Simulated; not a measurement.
Wanted: the native input for a run.

- Task: single point
- Functional: PBE
- Potentials or basis: built-in PAW
- Cutoff: 420 eV (not typed: the program's choice for these potentials)
- k mesh: 9 × 9 × 9
- Occupations: fermi-dirac, width 0.05 eV
- Spin: collinear spin, ferromagnetic start
- Starting moments: [8.5, 0.0] μB

The system is EuN.

```xyz
2
Lattice="0.0000 2.5070 2.5070 2.5070 0.0000 2.5070 2.5070 2.5070 0.0000" Properties=species:S:1:pos:R:3 pbc="T T T"
Eu    0.0000    0.0000    0.0000
N     2.5070    2.5070    2.5070
```

These files were run (other wordings do the same):

input.yaml

```yaml
crystal:
  lattice:
    - [0.0, 2.507, 2.507]
    - [2.507, 0.0, 2.507]
    - [2.507, 2.507, 0.0]
  atoms:
    - { symbol: Eu, position: [0.0, 0.0, 0.0], spin: 8.5 }
    - { symbol: "N", position: [0.5, 0.5, 0.5] }
hamiltonian:
  xc: pbe
  pseudopotentials: { kind: paw }
magnetization:
  spin_polarized: true
kpoints:
  mp_grid: { grid: [9, 9, 9] }
scf:
  occupations: { method: fermi_dirac, width: 0.05 }
output:
  forces: true
  stress: true
  eigenvalues: true
```

Potentials or basis: built-in PAW.

Command:

```console
$ dft run input.yaml --threads 2 --pin off --max-ram 5120MiB --backend cpu --events-out ev --progress --plain --runs-dir out
```

Results of the run:

```yaml
Pressure: 2.0 GPa
Band_gap_on_the_k_mesh: none (metal or under the smearing width)
Net_moment: 6.00 μB per cell
Absolute_moment: 6.79 μB per cell
Site_moments: Eu +6.15; N -0.39 μB
```

Caveat: the pressure holds a Pulay correction of +0.3 GPa for the finite cutoff; spin-orbit coupling is left out, which moves the levels of the heavy elements; a cell with one magnetic atom can't hold antiferromagnetic order, which such compounds often take; without U or exact exchange the f levels are misplaced, which can close gaps and shift moments and volumes.

Run time: 2.1 s on 2 threads of Arm Neoverse V2, with other jobs on the host, peak memory 0.35 GiB.
